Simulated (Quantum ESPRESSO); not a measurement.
**AgSbO3 under changes of volume**

One of the cells (13.764 Å³/atom); the others are scaled copies at fixed shape and fractional positions:

```
CELL_PARAMETERS angstrom
2.67111 1.54216 5.56880
-2.67111 1.54216 5.56880
0.00000 -3.08433 5.56880
ATOMIC_POSITIONS crystal
Sb 0.83714 0.83714 0.83714
Sb 0.16286 0.16286 0.16286
Ag 0.63877 0.63877 0.63877
Ag 0.36123 0.36123 0.36123
O 0.95583 0.18505 0.56017
O 0.81495 0.43983 0.04417
O 0.43983 0.04417 0.81495
O 0.56017 0.95583 0.18505
O 0.18505 0.56017 0.95583
O 0.04417 0.81495 0.43983
```

The cell is a database's computed one.

```yaml
Program: Quantum ESPRESSO 7.5
Functional: PBE
Potentials_or_basis: SSSP 1.3 efficiency PBE
Cutoff: 816 eV
Density_cutoff: 5987 eV
k_mesh: 6 × 6 × 6
Occupations: fermi-dirac, width 0.05 eV
Spin: no spin polarisation
```

```tsv
volume (Å³/atom)	energy over the lowest point (meV/atom)	pressure (GPa)	gap on the mesh (eV)
12.938	81.40	18.5	0.45
13.213	?	?	?
13.488	31.05	10.5	0.32
13.764	15.55	7.1	0.26
14.039	5.60	4.0	0.20
14.314	0.59	1.3	none
14.590	0.00	-1.1	none
```

Q: What does the run at 13.213 Å³/atom give?

A: Energy over the lowest point 52.75 meV/atom; pressure 14.3 GPa; gap on the mesh 0.38 eV.

Worked out: A Birch-Murnaghan fit of order 3 (a polynomial in V^(-2/3)) to the other rows has its minimum at 14.49 Å³/atom with B0 = V·E''(V) = 125 GPa and B' = 5.0 at fixed shape and positions, which overstates the stiffness. It gives 52.75 meV/atom at 13.213 Å³/atom, against the run's 52.75, and -dE/dV = 14.6 GPa, against 14.3.

Energies are extrapolated to zero smearing.

Caveats: spin-orbit coupling is left out, which moves the levels of the heavy elements (some runs).

A mesh can miss the band edges.

A gap of «none» marks a metal or a gap under the smearing width.

Timing: 7 timed runs behind this (PBE single point; inputs of 10 atoms) took 3.5 to 4.6 min of wall time each (median 4 min), on 2 MPI ranks of Intel Xeon Platinum 8375C (Ice Lake). Launch command: `OMP_NUM_THREADS=1 mpirun -n 2 pw.x -nk 2 -in pw.in > pw.out`. The hosts were shared with other jobs, which can slow a run.
